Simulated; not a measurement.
## Property card for AlBW

Level of theory: DFT r2SCAN, scalar-relativistic, plane waves, PAW.

Cutoff 500 eV; k points 12×12×12 on the computed 6-atom cell (Γ-centred); Gaussian smearing, width 0.10 eV; no spin polarisation.

The structure is relaxed at this level of theory with its symmetry kept. Whether it is the stable form of this composition wasn't checked.

Space group Cmcm (No. 63). a = 3.200 Å, b = 13.916 Å, c = 3.107 Å, α = 90.00°, β = 90.00°, γ = 90.00°
```
atom site symmetry x y z
  Al    4c m2m  0.0000  0.3001  0.7500
   B    4c m2m  0.0000  0.4656  0.7500
   W    4c m2m  0.5000  0.4098  0.2500
```

| Property | Result |
| --- | --- |
| Space group | Cmcm (No. 63) |
| Volume per atom | 11.53 Å³ |
| Formation energy from the elements' standard states (uncorrected) | -0.324 eV/atom |
| Generalised Kohn–Sham band gap | none (metal) |
| Density of states at the Fermi level | 1.02 states/eV per cell |
| Löwdin character within 0.5 eV of the Fermi level | W 5d 72 %, Al 3p 12 %, B 2p 9 % |
| Bader charges (e) | Al (2 in the cell) 1.49, B (2 in the cell) -0.98, W (2 in the cell) -0.52 |

Spin-orbit coupling is left out, which matters for the bands of heavy elements.

Cost: 1 run of about 10 core-minutes, on Arm Neoverse N1 (shared hosts).